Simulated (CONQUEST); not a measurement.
The system is HfRu.

```
Hf Ru
1.0
     3.23300    0.00000    0.00000
     0.00000    3.23300    0.00000
     0.00000    0.00000    3.23300
Hf Ru
1 1
Direct
  0.00000 0.00000 0.00000
  0.50000 0.50000 0.50000
```

```yaml
Program: CONQUEST 1.3
Task: single point
Functional: PBE
Potentials_or_basis: PseudoDojo NC PBE, DZP, grid cutoff 120 Ha
k_mesh: 8 × 8 × 8
Occupations: fermi-dirac, width 0.05 eV
Spin: no spin polarisation
```

On this cell: pressure 4.0 GPa; largest force zero by symmetry; band gap on the k mesh none (metal or under the smearing width).

The same run follows on a disturbed copy (atoms moved at random, drawn with an rms of 0.05 Å):

```
Hf Ru
1.0
     3.23300    0.00000    0.00000
     0.00000    3.23300    0.00000
     0.00000    0.00000    3.23300
Hf Ru
1 1
Direct
  0.01370 0.98927 0.00528
  0.49955 0.50262 0.50828
```

What does the disturbed cell give?

The energy (extrapolated to zero smearing) moves by +7.6 meV/atom; pressure 3.9 GPa; largest force 0.494 eV/Å; band gap on the k mesh none (metal or under the smearing width).

Forces in eV/Å, atoms in the order of the input:
```
Hf  -0.353  0.333  0.082
Ru   0.356 -0.336 -0.065
```

Stress tensor (GPa, compression positive):
```
 3.75 -0.12 -0.04
-0.12  3.91  0.12
-0.04  0.12  4.05
```

Caveats: the basis of atomic orbitals isn't converged, which shifts pressures, moduli and gaps.

Time and hardware: two timed runs behind this (PBE single point) needed 1.8 min of wall time each, on one thread of Intel Xeon Platinum 8488C (Sapphire Rapids). Launch command: `OMP_NUM_THREADS=1 Conquest`. The hosts were shared, so the times are rough.
